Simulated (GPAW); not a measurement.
# Hf (Im-3m) in GPAW: further runs

The runs below take Hf through relaxation of cell and atoms, with LDA.

Everything below comes from runs of GPAW 26.7.0. Logs are shortened: lines on timing, memory, paths and dates and some standing lists are left out, and cuts for length are marked. The log counts tension as positive stress, the text compression.

## Step 1: The structure

Symmetry: Im-3m, No. 229, cubic system. Conventional cell: a = 3.610 Å, b = 3.610 Å, c = 3.610 Å, α = 90.00°, β = 90.00°, γ = 90.00°. Hf (site symmetry m-3m) is surrounded by 8 Hf at 3.13 Å.

This isn't the form of Hf at room conditions, which is hcp.

## Step 2: Relaxation of cell and atoms, LDA

Input file run.py:

```python
from ase.filters import FrechetCellFilter
from ase.io import read, write
from ase.optimize import BFGS
from gpaw import GPAW, PW

atoms = read('POSCAR')

calc = GPAW(mode=PW(600),
            xc='LDA',
            kpts={'size': (10, 10, 10), 'gamma': True},
            occupations={'name': 'fermi-dirac', 'width': 0.05},
            nbands=14,
            convergence={'density': 1e-05, 'forces': 0.0001},
            maxiter=150,
            txt='gpaw.txt')
atoms.calc = calc
opt = BFGS(FrechetCellFilter(atoms), trajectory='relax.traj', logfile='-')
done = opt.run(fmax=0.02, steps=60)
calc.write('gs.gpw')
write('result.traj', atoms)
print('Converged:', done)
print('Cell:', atoms.cell.cellpar().round(4))
print('Volume:', round(atoms.get_volume(), 4))
print(atoms.get_scaled_positions().round(5))
```

Input file POSCAR:

```
Hf
1.0
   -1.8050000000      1.8050000000      1.8050000000
    1.8050000000     -1.8050000000      1.8050000000
    1.8050000000      1.8050000000     -1.8050000000
Hf
1
Direct
    0.0000000000      0.0000000000      0.0000000000
```

Potentials or basis: the program's PAW data sets (release 1.2.1) made for this functional, pw.

The run is started by

```bash
> OMP_NUM_THREADS=1 python run.py
```

gpaw.txt:

```text
__  _  _
 | _ |_)|_||  |
 |__||  | ||/\| - 26.7.0

Input parameters:
  mode=PW(ecut=600.0),
  convergence={'density': 1e-05, 'forces': 0.0001},
  kpts=MonkhorstPack(size=(10, 10, 10), gamma=True),
  maxiter=150,
  nbands=14,
  occupations=Occupations(name='fermi-dirac', width=0.05),
  xc=XC(name='LDA')

Diagonalizing LCAO Hamiltonian
Converting LCAO to pw mode

       Hf

Atoms  # Å, Bohr magnetons
|   | symbol |        x |        y |        z |    initial magnetic moments |
|---|--------|----------|----------|----------|-----------------------------|
| 0 |     Hf | 0.000000 | 0.000000 | 0.000000 | ( 0.0000,  0.0000,  0.0000) |

Unit cell  # Å
| periodic |         x |         y |         z |  lengths |     angles |
|----------|-----------|-----------|-----------|----------|------------|
|      yes | -1.805000 |  1.805000 |  1.805000 | 3.126352 | 109.471221 |
|      yes |  1.805000 | -1.805000 |  1.805000 | 3.126352 | 109.471221 |
|      yes |  1.805000 |  1.805000 | -1.805000 | 3.126352 | 109.471221 |

Number of symmetries: 48
Symmetry operations  # r_c * U_cc + t_c -> r_c
|    | kind |            matrix            |
|----|------|------------------------------|
|  0 |  σ   |  1, 1, 1,  0, 0,-1,  0,-1, 0 |
|  1 |  C4  |  1, 1, 1,  0, 0,-1, -1, 0, 0 |
|  2 |  C2  |  1, 1, 1,  0,-1, 0,  0, 0,-1 |
|  3 |  S6  |  1, 1, 1,  0,-1, 0, -1, 0, 0 |
|  4 |  S6  |  1, 1, 1, -1, 0, 0,  0, 0,-1 |
|  5 |  C4  |  1, 1, 1, -1, 0, 0,  0,-1, 0 |
|  6 |  E   |  1, 0, 0,  0, 1, 0,  0, 0, 1 |
|  7 |  σ   |  1, 0, 0,  0, 1, 0, -1,-1,-1 |
|  8 |  σ   |  1, 0, 0,  0, 0, 1,  0, 1, 0 |
|  9 |  C3  |  1, 0, 0,  0, 0, 1, -1,-1,-1 |
| 10 |  C3  |  1, 0, 0, -1,-1,-1,  0, 1, 0 |
| 11 |  σ   |  1, 0, 0, -1,-1,-1,  0, 0, 1 |
| 12 |  σ   |  0, 1, 0,  1, 0, 0,  0, 0, 1 |
| 13 |  C2  |  0, 1, 0,  1, 0, 0, -1,-1,-1 |
| 14 |  C3  |  0, 1, 0,  0, 0, 1,  1, 0, 0 |
| 15 |  S4  |  0, 1, 0,  0, 0, 1, -1,-1,-1 |
| 16 |  S4  |  0, 1, 0, -1,-1,-1,  1, 0, 0 |
[... 193 lines left out ...]
Stress tensor  # eV/Ang^3
|         x |         y |         z |
|-----------|-----------|-----------|
|  0.077114 | -0.000000 | -0.000000 |
| -0.000000 |  0.077114 |  0.000000 |
| -0.000000 |  0.000000 |  0.077114 |

Forces  # eV/Ang
|       x |       y |       z |
|---------|---------|---------|
| 0.00000 | 0.00000 | 0.00000 |  # Hf   0

Interpolating wave functions to new cell

       Hf

Atoms  # Å, Bohr magnetons
|   | symbol |        x |        y |        z |    initial magnetic moments |
|---|--------|----------|----------|----------|-----------------------------|
| 0 |     Hf | 0.000000 | 0.000000 | 0.000000 | ( 0.0000,  0.0000,  0.0000) |

Unit cell  # Å
| periodic |         x |         y |         z |  lengths |     angles |
|----------|-----------|-----------|-----------|----------|------------|
|      yes | -1.758827 |  1.758827 |  1.758827 | 3.046378 | 109.471221 |
|      yes |  1.758827 | -1.758827 |  1.758827 | 3.046378 | 109.471221 |
|      yes |  1.758827 |  1.758827 | -1.758827 | 3.046378 | 109.471221 |

Number of symmetries: 48
Symmetry operations  # r_c * U_cc + t_c -> r_c
|    | kind |            matrix            |
|----|------|------------------------------|
|  0 |  σ   |  1, 1, 1,  0, 0,-1,  0,-1, 0 |
|  1 |  C4  |  1, 1, 1,  0, 0,-1, -1, 0, 0 |
|  2 |  C2  |  1, 1, 1,  0,-1, 0,  0, 0,-1 |
|  3 |  S6  |  1, 1, 1,  0,-1, 0, -1, 0, 0 |
|  4 |  S6  |  1, 1, 1, -1, 0, 0,  0, 0,-1 |
|  5 |  C4  |  1, 1, 1, -1, 0, 0,  0,-1, 0 |
|  6 |  E   |  1, 0, 0,  0, 1, 0,  0, 0, 1 |
|  7 |  σ   |  1, 0, 0,  0, 1, 0, -1,-1,-1 |
|  8 |  σ   |  1, 0, 0,  0, 0, 1,  0, 1, 0 |
|  9 |  C3  |  1, 0, 0,  0, 0, 1, -1,-1,-1 |
| 10 |  C3  |  1, 0, 0, -1,-1,-1,  0, 1, 0 |
| 11 |  σ   |  1, 0, 0, -1,-1,-1,  0, 0, 1 |
| 12 |  σ   |  0, 1, 0,  1, 0, 0,  0, 0, 1 |
| 13 |  C2  |  0, 1, 0,  1, 0, 0, -1,-1,-1 |
| 14 |  C3  |  0, 1, 0,  0, 0, 1,  1, 0, 0 |
| 15 |  S4  |  0, 1, 0,  0, 0, 1, -1,-1,-1 |
| 16 |  S4  |  0, 1, 0, -1,-1,-1,  1, 0, 0 |
[... 193 lines left out ...]
Stress tensor  # eV/Ang^3
|         x |         y |         z |
|-----------|-----------|-----------|
|  0.037089 | -0.000000 | -0.000000 |
| -0.000000 |  0.037089 |  0.000000 |
| -0.000000 |  0.000000 |  0.037089 |

Forces  # eV/Ang
|       x |       y |       z |
|---------|---------|---------|
| 0.00000 | 0.00000 | 0.00000 |  # Hf   0

Interpolating wave functions to new cell

       Hf

Atoms  # Å, Bohr magnetons
|   | symbol |        x |         y |         z |    initial magnetic moments |
|---|--------|----------|-----------|-----------|-----------------------------|
| 0 |     Hf | 0.000000 | -0.000000 | -0.000000 | ( 0.0000,  0.0000,  0.0000) |

Unit cell  # Å
| periodic |         x |         y |         z |  lengths |     angles |
|----------|-----------|-----------|-----------|----------|------------|
|      yes | -1.722661 |  1.722661 |  1.722661 | 2.983736 | 109.471221 |
|      yes |  1.722661 | -1.722661 |  1.722661 | 2.983736 | 109.471221 |
|      yes |  1.722661 |  1.722661 | -1.722661 | 2.983736 | 109.471221 |

Number of symmetries: 48
Symmetry operations  # r_c * U_cc + t_c -> r_c
|    | kind |            matrix            |
|----|------|------------------------------|
|  0 |  σ   |  1, 1, 1,  0, 0,-1,  0,-1, 0 |
|  1 |  C4  |  1, 1, 1,  0, 0,-1, -1, 0, 0 |
|  2 |  C2  |  1, 1, 1,  0,-1, 0,  0, 0,-1 |
|  3 |  S6  |  1, 1, 1,  0,-1, 0, -1, 0, 0 |
|  4 |  S6  |  1, 1, 1, -1, 0, 0,  0, 0,-1 |
|  5 |  C4  |  1, 1, 1, -1, 0, 0,  0,-1, 0 |
|  6 |  E   |  1, 0, 0,  0, 1, 0,  0, 0, 1 |
|  7 |  σ   |  1, 0, 0,  0, 1, 0, -1,-1,-1 |
|  8 |  σ   |  1, 0, 0,  0, 0, 1,  0, 1, 0 |
|  9 |  C3  |  1, 0, 0,  0, 0, 1, -1,-1,-1 |
| 10 |  C3  |  1, 0, 0, -1,-1,-1,  0, 1, 0 |
| 11 |  σ   |  1, 0, 0, -1,-1,-1,  0, 0, 1 |
| 12 |  σ   |  0, 1, 0,  1, 0, 0,  0, 0, 1 |
| 13 |  C2  |  0, 1, 0,  1, 0, 0, -1,-1,-1 |
| 14 |  C3  |  0, 1, 0,  0, 0, 1,  1, 0, 0 |
| 15 |  S4  |  0, 1, 0,  0, 0, 1, -1,-1,-1 |
| 16 |  S4  |  0, 1, 0, -1,-1,-1,  1, 0, 0 |
[... 193 lines left out ...]
Stress tensor  # eV/Ang^3
|         x |         y |         z |
|-----------|-----------|-----------|
| -0.003500 | -0.000000 |  0.000000 |
| -0.000000 | -0.003500 | -0.000000 |
|  0.000000 | -0.000000 | -0.003500 |

Forces  # eV/Ang
|       x |       y |       z |
|---------|---------|---------|
| 0.00000 | 0.00000 | 0.00000 |  # Hf   0

Interpolating wave functions to new cell

       Hf

Atoms  # Å, Bohr magnetons
|   | symbol |        x |         y |         z |    initial magnetic moments |
|---|--------|----------|-----------|-----------|-----------------------------|
| 0 |     Hf | 0.000000 | -0.000000 | -0.000000 | ( 0.0000,  0.0000,  0.0000) |

Unit cell  # Å
| periodic |         x |         y |         z |  lengths |     angles |
|----------|-----------|-----------|-----------|----------|------------|
|      yes | -1.725578 |  1.725578 |  1.725578 | 2.988790 | 109.471221 |
|      yes |  1.725578 | -1.725578 |  1.725578 | 2.988790 | 109.471221 |
|      yes |  1.725578 |  1.725578 | -1.725578 | 2.988790 | 109.471221 |

Number of symmetries: 48
Symmetry operations  # r_c * U_cc + t_c -> r_c
|    | kind |            matrix            |
|----|------|------------------------------|
|  0 |  σ   |  1, 1, 1,  0, 0,-1,  0,-1, 0 |
|  1 |  C4  |  1, 1, 1,  0, 0,-1, -1, 0, 0 |
|  2 |  C2  |  1, 1, 1,  0,-1, 0,  0, 0,-1 |
|  3 |  S6  |  1, 1, 1,  0,-1, 0, -1, 0, 0 |
|  4 |  S6  |  1, 1, 1, -1, 0, 0,  0, 0,-1 |
|  5 |  C4  |  1, 1, 1, -1, 0, 0,  0,-1, 0 |
|  6 |  E   |  1, 0, 0,  0, 1, 0,  0, 0, 1 |
|  7 |  σ   |  1, 0, 0,  0, 1, 0, -1,-1,-1 |
|  8 |  σ   |  1, 0, 0,  0, 0, 1,  0, 1, 0 |
|  9 |  C3  |  1, 0, 0,  0, 0, 1, -1,-1,-1 |
| 10 |  C3  |  1, 0, 0, -1,-1,-1,  0, 1, 0 |
| 11 |  σ   |  1, 0, 0, -1,-1,-1,  0, 0, 1 |
| 12 |  σ   |  0, 1, 0,  1, 0, 0,  0, 0, 1 |
| 13 |  C2  |  0, 1, 0,  1, 0, 0, -1,-1,-1 |
| 14 |  C3  |  0, 1, 0,  0, 0, 1,  1, 0, 0 |
| 15 |  S4  |  0, 1, 0,  0, 0, 1, -1,-1,-1 |
| 16 |  S4  |  0, 1, 0, -1,-1,-1,  1, 0, 0 |
[... 133 lines left out ...]
convergence criteria:
- Maximum integral of absolute [dens]ity change: 1e-05 electrons / valence electron
- Maximum change in the atomic [forces] across last 2 cycles: 0.0001 eV/Ang OR
Maximum error relative to the maximum force is below inf
- Maximum [total energy] change in last 3 cyles: 0.0005 eV / valence electron
- Maximum integral of absolute [eigenst]ate change: 4e-08 eV^2 / valence electron
maximum number of iterations: 150

SCF iterations
|iter     | |      energy | eigst |  dens |force |
|---------|-|-------------|-------|-------|------|
|iter:   1| |   -8.181352 | -2.47 |       |      |
|iter:   2| |   -8.181256 | -5.49 | -2.62 |      |
|iter:   3| |   -8.180811c| -4.40 | -2.66 |      |
|iter:   4| |   -8.180830c| -6.01 | -3.49 |      |
|iter:   5| |   -8.180840c| -7.20 | -3.79 |      |
|iter:   6| |   -8.180840c| -8.39c| -5.14c|      |
|iter:   7| |   -8.180840c| -8.88c| -5.50c|-26.20c|

Converged in 7 steps
Energy contributions relative to reference atoms: (reference = -409641.328488)

Energy contributions:
  Kinetic:           8.152494
  Coulomb:          -6.629213
  Zero:             -0.500585
  External:          0.000000
  Xc:               -9.196756
  Entropy:          -0.013561
  Spinorbit:         0.000000
  ----------------------------
  Free energy:      -8.187620
  Extrapolated:     -8.180840

dipole moment: (-6.277745, -6.277745, -6.277745)  # |e|*Ang

Fermi level: 10.350
Eigenvalues  # (at kpt = [0.000, 0.000, 0.000])
| band index |      eig [eV] | occ [0-2] |
|------------|---------------|-----------|
|          0 |       -50.829 |     2.000 |
|          1 |       -19.204 |     2.000 |
|          2 |       -19.204 |     2.000 |
|          3 |       -19.204 |     2.000 |
|          4 |         3.080 |     2.000 |
|          5 |        11.826 |     0.000 |
|          6 |        11.826 |     0.000 |
|          7 |        11.826 |     0.000 |
|          8 |        14.851 |     0.000 |
|          9 |        14.851 |     0.000 |
|         10 |        24.321 |     0.000 |
|         11 |        24.321 |     0.000 |
|         12 |        24.321 |     0.000 |
|         13 |        34.631 |     0.000 |

No gap
No difference between direct/indirect transitions

Stress tensor  # eV/Ang^3
|        x |         y |         z |
|----------|-----------|-----------|
| 0.000086 |  0.000000 |  0.000000 |
| 0.000000 |  0.000086 | -0.000000 |
| 0.000000 | -0.000000 |  0.000086 |

Forces  # eV/Ang
|        x |        y |        z |
|----------|----------|----------|
| -0.00000 | -0.00000 | -0.00000 |  # Hf   0

# Writing to gs.gpw (mode='')
```

Run time: 28 s. Hardware: 1 thread of Arm Neoverse V2, shared host; peak memory 0.17 GiB.

Results:

| Quantity | Value |
| --- | --- |
| Free energy | -8.1876 eV |
| Relaxed volume | 20.55 Å³/atom |
| Relaxed cell | a = 2.989 Å, b = 2.989 Å, c = 2.989 Å, α = 109.47°, β = 109.47°, γ = 109.47° |
| Space group after relaxing (to 0.05 Å) | Im-3m (No. 229) |
| Energy gained by relaxing | 126.6 meV/atom |
| Ionic steps | 4 |
| Pressure after relaxing | 0.0 GPa |
| Band gap on the k mesh | none (metal or under the smearing width) |

The path:
| step | energy change (eV) | largest force (eV/Å) | pressure (GPa) | volume (Å³) |
| --- | --- | --- | --- | --- |
| 1 | 0.0000 | 0.0000 | -12.35 | 23.52 |
| 2 | -0.1033 | 0.0000 | -5.94 | 21.76 |
| 3 | -0.1264 | 0.0000 | 0.56 | 20.45 |
| 4 | -0.1266 | 0.0000 | -0.01 | 20.55 |

Final structure:
```xyz
1
Lattice="-1.7256 1.7256 1.7256 1.7256 -1.7256 1.7256 1.7256 1.7256 -1.7256" Properties=species:S:1:pos:R:3 pbc="T T T"
Hf    0.0000    0.0000    0.0000
```

Caveat: the real-space grid changes only in steps as the cell moves. LDA usually gives volumes a few per cent too small.

(Continued in part 2 of 2.)
